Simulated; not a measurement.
**Nb under changes of volume**

One of the cells (18.428 Å³/atom); the others are scaled copies at fixed shape and fractional positions:

```
CELL_PARAMETERS angstrom
-1.66395 1.66395 1.66395
1.66395 -1.66395 1.66395
1.66395 1.66395 -1.66395
ATOMIC_POSITIONS crystal
Nb 0.00000 0.00000 0.00000
```

```yaml
Program: an electronic-structure code
Functional: r2SCAN
Potentials_or_basis: all-electron LAPW, scalar-relativistic
Cutoff: 217 eV (chosen from the basis error)
Basis_error_allowed: 0.001 eV/atom
k_mesh: 11 × 11 × 11
Occupations: fermi-dirac, width 0.05 eV
Spin: no spin polarisation
```

| volume (Å³/atom) | energy over the lowest point (meV/atom) | pressure (GPa) |
| --- | --- | --- |
| 17.322 | 20.13 | 8.4 |
| 17.691 | ? | ? |
| 18.060 | 0.00 | 0.3 |
| 18.428 | 3.21 | -3.2 |
| 18.797 | 14.31 | -6.4 |
| 19.165 | 32.56 | -9.3 |
| 19.534 | 57.25 | -12.0 |

What does the run at 17.691 Å³/atom give?

Energy over the lowest point 5.42 meV/atom; pressure 4.2 GPa.

Worked out: A Birch-Murnaghan fit of order 3 (a polynomial in V^(-2/3)) to the other rows has its minimum at 18.10 Å³/atom with B0 = V·E''(V) = 182 GPa and B' = 3.6. It gives 5.32 meV/atom at 17.691 Å³/atom, against the run's 5.42, and -dE/dV = 4.3 GPa, against 4.2.

Energies are extrapolated to zero smearing.

Time and hardware: 7 timed runs behind this (r2SCAN single point) took 5.4 to 6 s of wall time each (median 5.8 s), on one thread of Arm Neoverse V1. Launch command: `dft run input.yaml --threads 1 --pin off --max-ram 3072MiB --backend cpu --events-out ev --progress --plain --runs-dir out`. The hosts were shared, so the times are rough. The program was a development build.
